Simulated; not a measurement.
**Al: LAPW beside PAW**

Aim: solve Al at one geometry with full-potential LAPW, PAW on the default files and datasets made for this crystal, and see where they agree.

Program: an electronic-structure code. Level of theory: DFT r²SCAN, scalar-relativistic. These are calculated values, not measurements.

## 1. The system as given

It takes space group Fm-3m (No. 225, cubic). Conventional cell: a = 4.039 Å, b = 4.039 Å, c = 4.039 Å, α = 90.00°, β = 90.00°, γ = 90.00°. Al (site symmetry m-3m) has 12 Al at 2.86 Å as nearest neighbours.

As a file:

```
Al
1.0
     0.00000    2.01946    2.01946
     2.01946    0.00000    2.01946
     2.01946    2.01946    0.00000
Al
1
Direct
  0.00000 0.00000 0.00000
```

Structure from a Materials Project entry, not relaxed further.

## 2. Full-potential LAPW

Input file input.yaml:

```yaml
crystal:
  lattice:
    - [0.0, 2.0194648466, 2.0194648466]
    - [2.0194648466, 0.0, 2.0194648466]
    - [2.0194648466, 2.0194648466, 0.0]
  atoms:
    - { symbol: Al, position: [0.0, 0.0, 0.0] }
kpoints:
  mp_grid: { grid: [15, 15, 15] }
  band_path:
    path:
      - [0.0, 0.0, 0.0]
      - [0.5, 0.0, 0.5]
      - [0.625, 0.25, 0.625]
      - [0.375, 0.375, 0.75]
      - [0.0, 0.0, 0.0]
      - [0.5, 0.5, 0.5]
      - [0.5, 0.25, 0.75]
      - [0.5, 0.0, 0.5]
    npoints: 14
scf:
  occupations: { method: fermi_dirac, width: 0.03 }
hamiltonian:
  xc: r2scan
  pseudopotentials: { kind: all_electron, lapw: { basis_error: 0.00025 } }
output:
  forces: true
  stress: true
  eigenvalues: true
  populations: true
  dos: { projected: true, de: 0.2, e_range: [-14, 8] }
```

The run is started by

```console
dft run input.yaml --threads 1 --pin off --max-ram 2048MiB --backend cpu --events-out ev --progress --plain --runs-dir out
```

The log of the run, cut to the lines that bear on the results:

```text
Al: projections on atomic orbitals take those of the free atom 1s2 2s2 2p6 3s2 3p1, of charge +0.00 (hamiltonian.pseudopotentials.projection_atoms)
LAPW: plane waves up to 6.542 Å⁻¹, error target 2.5e-4 eV per atom; small_component_spin mean_spin; Al in spheres of 1.428 Å, 11 of its electrons in bands, Dirac shells []
[...]
Pseudopotentials: kind: all_electron
Pseudopotential: Al, LAPW, valence charge 11, Koelling and Harmon's equation, gaussian nucleus
Functional definition: r2SCAN
[...]
Crystal: 1 atoms, lattice volume = 16.472 Å³
Basis set: ecut = 163.05943611014376 eV, 65 PW (Γ), exchange–correlation at level 3
Bands: 10, of which v1, the nominal top of the filled ones, is band 6 counted from 1 (5 counted from 0)
Symmetry: 48 space group operations
Space group: Fm-3m (ITA 225), of the structure as read, at distance tolerance 2.5e-5 Å
k-points: 120 of 3375
[...]
SCF iter   1: F=—  HF=-6610.494629 eV  |F-HF|=—  |Δ(HF+E_count)|=         —  Δρ=1.19e-2  dr2=1.27e-2  dr2_τ=8.18e-4  ethr=1.14e-4  ⟨swp⟩=3.3  Hψ=9232  notcnv=0
[...]
the basis was enlarged: its passes take 1.1 MiB over the memory plan, 1 of 1 planned eigensolver slots
SCF iter   5: F=-6610.546482 eV  HF=-6610.546482 eV  |F-HF|=1.37e-7  |Δ(HF+E_count)|=   9.00e-6  Δρ=7.55e-6  dr2=5.23e-9  dr2_τ=8.49e-9  ethr=5.13e-10  ⟨swp⟩=3.0  Hψ=3486  notcnv=0
[...]
NSCF: frozen V_eff on 99 k-points
SCF converged after 5 iterations
Free energy (F): -6610.546482 eV
[...]
E sigma→0 (E₀):  -6610.545937 eV
Entropy (-TS):   -0.001090 eV (-1.090 meV/atom)
Fermi energy:    10.024061 eV
[...]
--- Forces (eV/Å), atoms counted from 1 ---
  atom   1  Al    -0.00000000     0.00000000    -0.00000000
[...]
--- Stress (GPa, compression-positive) ---
       -2.818606       0.000000       0.000000
        0.000000      -2.818606      -0.000000
        0.000000      -0.000000      -2.818606
  P = ⅓ Tr σ = -2.8186 GPa (-28.186 kbar)
--- Band table (eV; the first three rows and the last of 120) ---
  k-point 0: bands = ["-97.2254", "-56.9012", "-56.9012", "-56.9012", "-1.9999", "23.2643", "23.2643", "23.2643", "25.1349", "25.1349"]
[...]
--- Löwdin populations: 1 site ---
  site symbol       q [e]
     0     Al     12.9512
  spilling = 0.003753 (of n_electrons = 13.000000)
```

Run time: 15 s. Hardware: 1 thread, shared host.

Read from it: pressure -2.82 GPa; no gap.

Levels at the path's labelled points, in eV from the Fermi level:

```tsv
point	band 3	band 4	band 5	band 6	band 7	band 8	band 9
Γ	-66.93	-66.93	-12.02	13.24	13.24	13.24	15.11
X	-66.93	-66.93	-3.33	-1.80	5.34	5.85	5.85
U	-66.94	-66.93	-2.22	-1.69	-0.42	6.89	8.67
K	-66.94	-66.93	-2.22	-1.69	-0.42	6.89	8.67
Γ	-66.93	-66.93	-12.02	13.24	13.24	13.24	15.11
L	-66.93	-66.93	-5.18	-4.70	11.99	11.99	12.20
W	-66.94	-66.93	-1.11	-1.11	-0.12	1.37	16.69
X	-66.93	-66.93	-3.33	-1.80	5.34	5.85	5.85
```

States per cell, counted by energy window (eV from the Fermi level, on a grid of 0.20 eV):

```tsv
from	to	total	Al 3p	Al 3s
-10	-9	0.16	0.10	0.06
-9	-8	0.20	0.13	0.07
-8	-7	0.23	0.15	0.08
-7	-6	0.26	0.17	0.08
-6	-5	0.30	0.22	0.08
-5	-4	0.29	0.22	0.07
-4	-3	0.35	0.25	0.09
-3	-2	0.33	0.23	0.09
-2	-1	0.36	0.26	0.09
-1	0	0.35	0.24	0.09
0	1	0.39	0.24	0.12
1	2	0.39	0.24	0.11
2	3	0.42	0.24	0.12
3	4	0.44	0.25	0.12
4	5	0.47	0.26	0.11
```

## 3. PAW on the default files

input.yaml: that of step 2 with these lines changed.

```diff
@@ -24,3 +24,3 @@
   xc: r2scan
-  pseudopotentials: { kind: all_electron, lapw: { basis_error: 0.00025 } }
+  pseudopotentials: { kind: paw }
 output:
@@ -29,3 +29,9 @@
   eigenvalues: true
+  efg: { contact_densities: true }
   populations: true
+  bader: true
   dos: { projected: true, de: 0.2, e_range: [-14, 8] }
+  write_density: true
+  write_potential: true
+  elf: true
+  volumetric_format: npy
```

The run is started by

```console
dft run input.yaml --threads 1 --pin off --max-ram 2048MiB --backend cpu --events-out ev --progress --plain --runs-dir out
```

The log of the run, cut to the lines that bear on the results:

```text
[...]
Pseudopotentials: kind: paw
Pseudopotential: Al, paw, valence charge 3, recommended cutoff 500 eV (meta_gga)
[... 1 set-up line as earlier in the session ...]
[...]
Crystal: 1 atoms, lattice volume = 16.472 Å³
Basis set: ecut = 500 eV, 411 PW (Γ), exchange–correlation on 96×96×96 points (64 copies of the dense FFT grid, shifted against one another)
Bands: 6, of which v1, the nominal top of the filled ones, is band 2 counted from 1 (1 counted from 0)
[... 2 set-up lines as earlier in the session ...]
k-points: 120 of 3375
[...]
SCF iter   1: F=—  HF=-540.398509 eV  |F-HF|=—  |Δ(HF+E_count)|=         —  Δρ=3.46e-3  dr2=2.26e-3  dr2_τ=4.29e-3  ethr=1.77e-3  ⟨swp⟩=4.9  Hψ=6491  notcnv=0
[...]
Fermi energy:    8.148109 eV
[...]
--- Forces (eV/Å), atoms counted from 1 ---
  atom   1  Al     0.00000000     0.00000000     0.00000000
[...]
--- Stress (GPa, compression-positive) ---
       -2.939068      -0.000000      -0.000000
       -0.000000      -2.939068      -0.000000
       -0.000000       0.000000      -2.939068
  P = ⅓ Tr σ = -2.9391 GPa (-29.391 kbar)
--- PAW observables at the nuclei: V_zz in 10²¹ V/m², potentials from the cell's mean, atoms counted from 1 ---
  atom   1  Al V_zz =    +0.000000   η = 0.0000   by run symmetry: forbidden
            electrostatic potential = -1228.903538 V   contact ρ = 10067.940657 e/Å³
--- Band table (eV; the first three rows and the last of 120) ---
  k-point 0: bands = ["-3.8587", "21.2857", "21.2857", "21.2857", "23.2539", "23.2539"]
[...]
--- Löwdin populations: 1 site ---
  site symbol       q [e]
     0     Al      2.9499
  spilling = 0.016714 (of n_electrons = 3.000000)
--- Bader charges: 1 site ---
  site symbol  charge [e]  shift [e]
     0     Al      0.0000     0.0000
  estimated error of the sums over rays = 2.8e-8 e
```

Wall time 18 s (1 thread, shared host).

This run gives: pressure -2.94 GPa; no gap.

The fields are shown in the conventional cell of this run's space group, carried over from its grid by interpolation.

Density in a lattice plane of the grid's cell (edges 4.04 and 4.04 Å, at 0.000 of the third edge), which holds Al.

Ten even steps from '0' (0.06 e/Å³) to '9' (0.21 e/Å³):
```
001368886544444568886310
113579987655555678997531
446899987766666778999864
778999998877777889999987
889999999998889999999998
777889999987778999998877
666778999864446899987766
555678997531113579987655
444568886310001368886544
444567875200000257876544
444568886310001368886544
555678997531113579987655
666778999864446899987766
777889999987778999998877
889999999998889999999998
778999998877777889999987
446899987766666778999864
113579987655555678997531
001368886544444568886310
000257876544444567875200
```
Columns run along the first of these edges and rows up along the second, over one cell in 24 and 20 even steps from the bottom left corner. Atoms in the plane (fractional): Al at (0.00, 0.00), Al at (0.50, 0.50).

ELF in the same plane.

Ten even steps from ' ' (0.03) to '@' (0.62):
```
....    --**####**++==------==++**####**--    ..
      ::++%%%%%%##**++======++**##%%%%%%++::    
....--**%%@@@@%%%%##****++****##%%%%@@@@%%**--..
++++##%%@@@@@@@@%%%%##########%%%%@@@@@@@@%%##++
####%%@@@@@@@@@@@@@@%%######%%@@@@@@@@@@@@@@%%##
######%%%%@@@@@@@@%%##++++++##%%@@@@@@@@%%%%####
++****##%%%%@@@@%%**--......--**%%@@@@%%%%##****
====++**##%%%%%%++::          ::++%%%%%%##**++==
----==++**####**--    ......    --**####**++==--
----==++**####++::    ......    ::++####**++==--
----==++**####**--    ......    --**####**++==--
====++**##%%%%%%++::          ::++%%%%%%##**++==
++****##%%%%@@@@%%**--......--**%%@@@@%%%%##****
######%%%%@@@@@@@@%%##++++++##%%@@@@@@@@%%%%####
####%%@@@@@@@@@@@@@@%%######%%@@@@@@@@@@@@@@%%##
++++##%%@@@@@@@@%%%%##########%%%%@@@@@@@@%%##++
....--**%%@@@@%%%%##****++****##%%%%@@@@%%**--..
      ::++%%%%%%##**++======++**##%%%%%%++::    
....    --**####**++==------==++**####**--    ..
....    ::++####**++==------==++**####++::    ..
```
Columns run along the first of these edges and rows up along the second, over one cell in 24 and 20 even steps from the bottom left corner. Atoms in the plane (fractional): Al at (0.00, 0.00), Al at (0.50, 0.50).

Both are smooth fields of the valence electrons: close to the nuclei they are not physical.

The highest ELF values outside the cores: 0.64 beside Al, off the lines to its neighbours, 1.2 Å from Al.

## 4. Datasets made for this crystal

input.yaml: that of step 3 with these lines changed.

```diff
@@ -19,3 +19,3 @@
       - [0.5, 0.0, 0.5]
-    npoints: 14
+    npoints: 8
 scf:
@@ -24,3 +24,3 @@
   xc: r2scan
-  pseudopotentials: { kind: paw }
+  pseudopotentials: { kind: all_electron, datasets: crystal }
 output:
@@ -30,8 +30 @@
   efg: { contact_densities: true }
-  populations: true
-  bader: true
-  dos: { projected: true, de: 0.2, e_range: [-14, 8] }
-  write_density: true
-  write_potential: true
-  elf: true
-  volumetric_format: npy
```

The run is started by

```console
dft run input.yaml --threads 1 --pin off --max-ram 2048MiB --backend cpu --events-out ev --progress --plain --runs-dir out
```

The log of the run, cut to the lines that bear on the results:

```text
[...]
[... 1 set-up line as earlier in the session ...]
Pseudopotential: Al, paw, valence charge 3, recommended cutoff 140 eV (normal), Koelling and Harmon's equation, gaussian nucleus
[... 1 set-up line as earlier in the session ...]
[...]
Crystal: 1 atoms, lattice volume = 16.472 Å³
Basis set: ecut = 140 eV, 59 PW (Γ), exchange–correlation on 45×45×45 points (27 copies of the dense FFT grid, shifted against one another)
Bands: 6, of which v1, the nominal top of the filled ones, is band 2 counted from 1 (1 counted from 0)
[... 2 set-up lines as earlier in the session ...]
k-points: 120 of 3375
[...]
SCF iter   1: F=—  HF=-6610.488156 eV  |F-HF|=—  |Δ(HF+E_count)|=         —  Δρ=2.25e-2  dr2=8.00e-2  dr2_τ=1.87e-3  ethr=2.38e-3  ⟨swp⟩=2.6  Hψ=4424  notcnv=0
[...]
In the spheres:  the bands' charges fall short by 4.6e-7 e at most (sound up to 1e-3)
Fermi energy:    10.023969 eV
[...]
  The terms above E_closure are by the made datasets' own strengths, without shells solved beside the bands.
--- Forces (eV/Å), atoms counted from 1 ---
  atom   1  Al     0.00000000    -0.00000000     0.00000000
[...]
--- Stress (GPa, compression-positive) ---
       -2.824590      -0.000000      -0.000000
       -0.000000      -2.824590       0.000000
       -0.000000      -0.000000      -2.824590
  P = ⅓ Tr σ = -2.8246 GPa (-28.246 kbar)
--- PAW observables at the nuclei: V_zz in 10²¹ V/m², potentials from the cell's mean, atoms counted from 1 ---
  atom   1  Al V_zz =    -0.000000   η = 0.0000   by run symmetry: forbidden
            electrostatic potential = -1229.615671 V   contact ρ = 10071.568367 e/Å³
--- Band table (eV; the first three rows and the last of 120) ---
  k-point 0: bands = ["-1.9998", "23.2633", "23.2633", "23.2633"]
[...]
```

Run time: 12 s. Hardware: 1 thread, shared host.

In short: pressure -2.82 GPa; no gap.

```tsv
atom	contact density (e/Å³)
Al	10071.57
```

## 5. Side by side

| method | pressure (GPa) | SCF cycles, all passes |
| --- | --- | --- |
| LAPW | -2.82 | 5 |
| PAW | -2.94 | 6 |
| crystal datasets | -2.82 | 5 |

## 6. Results

| quantity | value |
| --- | --- |
| pressure | LAPW -2.82, PAW -2.94, crystal datasets -2.82 GPa |
| gap (LAPW) | none |
| highest ELF (PAW) | 0.64, 1.18 Å from Al |

At this geometry the cell is under tension of 2.8 GPa, so it would shrink if let go. The count of 11 electrons in bands leaves a band partly filled, so there is no gap. Within 0.3 eV of the Fermi level the largest projected share is Al 3p (70 %). The projection holds only the free atom's occupied shells (Al 3s, Al 3p in this range). In pressure, PAW differs from LAPW by -0.12 GPa.
